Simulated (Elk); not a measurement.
# Where the states of ZrRu lie

```cif
data_structure
_symmetry_space_group_name_H-M 'Pm-3m'
_symmetry_Int_Tables_number 221
_cell_length_a 3.2620
_cell_length_b 3.2620
_cell_length_c 3.2620
_cell_angle_alpha 90.000
_cell_angle_beta 90.000
_cell_angle_gamma 90.000
_cell_volume 34.71
loop_
_atom_site_label
_atom_site_type_symbol
_atom_site_symmetry_multiplicity
_atom_site_Wyckoff_symbol
_atom_site_fract_x
_atom_site_fract_y
_atom_site_fract_z
_atom_site_occupancy
Zr1 Zr 1 b 0.50000 0.50000 0.50000 1
Ru1 Ru 1 a 0.00000 0.00000 0.00000 1
```

The runs use the primitive cell with vectors (3.262, 0.000, 0.000), (0.000, 3.262, 0.000), (0.000, 0.000, 3.262) Å, to which the k mesh refers.

The cell is the one relaxed in the Materials Project (mp-214), not relaxed further here; entries there can be hypothetical.

These are results of Elk 11.2.3 with local patches, DFT, PBE, all-electron APW+lo, Dirac cores, scalar-relativistic bands, not measurements.

Numerical set-up: a Γ-centred 10×10×10 k mesh, Fermi–Dirac smearing of 0.0272 eV, R·Kmax = 8 on the mean sphere radius, lmax = 10, no spin polarisation; no run of a second program bears this one out, and levels, gaps and moments can depend on Elk's basis and start.

States per eV and cell, averaged over 0.6 eV, from -6.7 to 5.9 eV, with energies (bin centres) from the Fermi level; empty bins are left out. The partial columns, the largest 5 alone, are parts inside the muffin-tin spheres by angular momentum, or the part between the spheres (interstitial), summed over atoms of an element.

```csv
E (eV),total,Ru d,Zr d,interstitial,Ru p,Ru s
-6.5,0.05,0.00,0.00,0.03,0.00,0.01
-5.9,0.14,0.00,0.00,0.08,0.00,0.03
-5.3,0.24,0.01,0.00,0.13,0.01,0.05
-4.8,0.90,0.21,0.09,0.40,0.01,0.11
-4.2,2.63,0.96,0.33,0.98,0.04,0.18
-3.6,3.08,1.39,0.39,1.01,0.06,0.09
-3.0,3.42,1.93,0.46,0.86,0.05,0.03
-2.4,3.14,1.92,0.40,0.69,0.04,0.02
-1.9,3.70,2.29,0.36,0.80,0.08,0.05
-1.3,2.35,1.26,0.24,0.60,0.11,0.04
-0.7,0.75,0.26,0.10,0.26,0.06,0.02
-0.1,0.56,0.22,0.13,0.15,0.02,0.01
0.5,1.58,0.77,0.39,0.31,0.04,0.04
1.0,3.00,1.10,1.00,0.65,0.11,0.05
1.6,2.95,0.82,1.22,0.68,0.12,0.03
2.2,2.39,0.55,1.11,0.54,0.09,0.02
2.8,1.19,0.20,0.66,0.24,0.04,0.00
3.3,0.93,0.16,0.54,0.17,0.03,0.00
3.9,1.90,0.33,1.22,0.28,0.03,0.00
4.5,1.92,0.37,1.24,0.26,0.02,0.00
5.1,0.60,0.12,0.35,0.10,0.01,0.00
5.7,0.69,0.07,0.38,0.15,0.04,0.00
```

**Question.** Which of the resolved shells contributes most within 0.3 eV of the Fermi level?

**Answer.** Ru d, with 46 % of all states there; Zr d follows with 24 %.

**Question.** Where is the centre of the filled Ru d states between -15 eV and the top of the filled states?

**Answer.** -2.57 eV from the Fermi level.

The Elk run behind this (2 atoms in its input) took 49 s (wall time) on one thread of Arm Neoverse V2. Launch command: `OMP_NUM_THREADS=1 elk`. The host was shared, so the time is rough.
